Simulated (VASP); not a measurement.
Here is a VASP 6.6.1 calculation.

File INCAR:

```
SYSTEM = GaAs
  PREC = Accurate
  ENCUT = 600
  EDIFF = 1E-7
  ISMEAR = 0
  SIGMA = 0.03
  LREAL = .False.
  LASPH = .True.
  NELM = 80
  ALGO = Normal
  ISIF = 3
  LWAVE = .False.
  LCHARG = .False.
  GGA = PE
  IBRION = 2
  NSW = 90
  EDIFFG = -0.005
  KPAR = 2
```

File KPOINTS:

```
Automatic mesh
0
Gamma
  12 12 5
  0 0 0
```

File POSCAR:

```
GaAs                                    
1.0
    4.0515105568      0.0000000000      0.0000000000
   -2.0257552784      3.5087110659      0.0000000000
    0.0000000000     -0.0000000000      6.6807883031
  Ga              As            
     2     2
Direct
     0.3333333300000021    0.6666666699999979    0.9999853784132466
     0.6666666699999979    0.3333333300000021    0.4999853784132468
     0.3333333300000021    0.6666666699999979    0.3740146215867555
     0.6666666699999979    0.3333333300000021    0.8740146215867556
```

Potentials or basis: VASP PAW PBE potentials, release 64 (Ga_d, As).

Run with:

```sh
$ cat potpaw_PBE.64/Ga_d/POTCAR potpaw_PBE.64/As/POTCAR > POTCAR
$ mpirun -np 2 vasp_std > vasp.out
```

Task: Predict the band gap on the k mesh.

Result: 0.16 eV, direct.

Task: Estimate the relaxed volume.

Result: 23.76 Å³/atom.

Task: What does it give for the relaxed cell?

Result: a = 4.053 Å, b = 4.053 Å, c = 6.682 Å, α = 90.00°, β = 90.00°, γ = 120.00°.

Forces on the atoms (eV/Å):
```
Ga   0.000  0.000 -0.002
Ga   0.000  0.000 -0.002
As   0.000  0.000  0.002
As   0.000  0.000  0.002
```

As with any semilocal functional, this PBE gap is likely too small.

Time and hardware: the PBE cell relaxation behind this (4 atoms in its input) took 1.8 min of wall time on 2 MPI ranks of Intel Xeon Platinum 8488C (Sapphire Rapids). The host was shared with other jobs, which can slow a run.
